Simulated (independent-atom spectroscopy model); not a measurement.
**Photoelectron survey of Ti₄AlN₃**

Material: Ti₄AlN₃, density 4.775 g/cm³ (from a cell in the Crystallography Open Database). Simulated survey. Each area is atoms × Dirac-Hartree-Slater cross section × dipole angular factor (unpolarised light) × TPP-2M mean free path, with flat transmission and tabulated elemental binding energies, so there are no chemical shifts. The TPP-2M gap parameter is set to 0, which shortens the paths if the solid is an insulator. At this photon energy non-dipole terms are ignored and TPP-2M is extrapolated. Listed are full shells bound by more than 14 eV, with kinetic energy above 150 eV and area above 1 % of the strongest (a doublet is listed only if both partners pass the cuts on binding and kinetic energy, and then whole if its stronger partner passes 1 %); Auger lines and the 2s levels of N, O and F are left out, and shallow levels are bands in real solids.

Input settings:

```yaml
task: "xps"
elements: ["Ti", "Al", "N"]
counts: [4, 1, 3]
density: 4.775   # g/cm^3
photon_energy: 9251.7   # eV
source_analyser_angle: 54.7   # deg
valence_electrons: 34
tpp_gap_parameter: 0.0   # eV
```

Conditions: photon energy 9251.7 eV, 54.7° between source and analyser.

| binding energy (eV) | assignment | relative intensity |
| --- | --- | --- |
| 58.7 | Ti 3s | 1.8 |
| 401.6 | N 1s | 1.4 |
| 453.8 | Ti 2p3/2 | 3.5 |
| 460.2 | Ti 2p1/2 | 1.9 |
| 560.9 | Ti 2s | 12.8 |
| 1559.0 | Al 1s | 5.6 |
| 4966.0 | Ti 1s | 100.0 |

Problem. How do the shares of the listed intensity compare with the atomic fractions?

Solution. Ti: 94.5 % of the intensity, 50.0 % of the atoms; Al: 4.4 % of the intensity, 12.5 % of the atoms; N: 1.1 % of the intensity, 37.5 % of the atoms. Subshell cross sections and mean free paths differ from peak to peak.
